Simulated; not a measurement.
## Convergence test, MgAu₃

Computed with an electronic-structure code, DFT PBE, scalar-relativistic, plane waves, PAW.

```cif
data_structure
_symmetry_space_group_name_H-M 'P 1'
_symmetry_Int_Tables_number 1
_cell_length_a 5.0634
_cell_length_b 5.0634
_cell_length_c 5.0634
_cell_angle_alpha 132.456
_cell_angle_beta 132.456
_cell_angle_gamma 69.509
_cell_volume 69.32
loop_
_atom_site_label
_atom_site_type_symbol
_atom_site_fract_x
_atom_site_fract_y
_atom_site_fract_z
_atom_site_occupancy
Mg1 Mg 0.00000 0.00000 0.00000 1
Au1 Au 0.50000 0.50000 0.00000 1
Au2 Au 0.75000 0.25000 0.50000 1
Au3 Au 0.25000 0.75000 0.50000 1
```

```
Γ-centred k-mesh               : 14×14×14
occupation rule                : Gaussian smearing, 0.1 eV
spin treatment                 : unpolarised
valence charge of the PAW sets : Mg 10, Au 19
```

The atoms stay fixed while the plane-wave cutoff is varied. ΔE is the energy extrapolated to zero smearing, less that of the reference run (600 eV). The cell isn't necessarily relaxed at this level. Spin–orbit coupling is left out. Pressure is positive in compression and holds a correction for the finite cutoff (Pulay stress).

(1) One run gave ΔE = 1.16 meV/atom and P = 3.13 GPa. Which plane-wave cutoff did it use, of 200, 250, 300, 350, 420, 500?

Answers

(1) 420 eV. All runs:

```
cutoff (eV)  ΔE (meV/atom) P (GPa) plane waves at Γ
        200           7692    11.63               445
        250            982     3.54               631
        300           88.5     3.02               803
        350           5.39     3.13              1033
        420           1.16     3.13              1361
        500           0.17     3.12              1775
        600           0.00     3.12              2301
```

Timing: 7 timed runs behind this (PBE single point; inputs of 4 atoms) took 7.5 to 24 s of wall time each (median 14 s), on 2 threads (processor not recorded). The program was a development build.
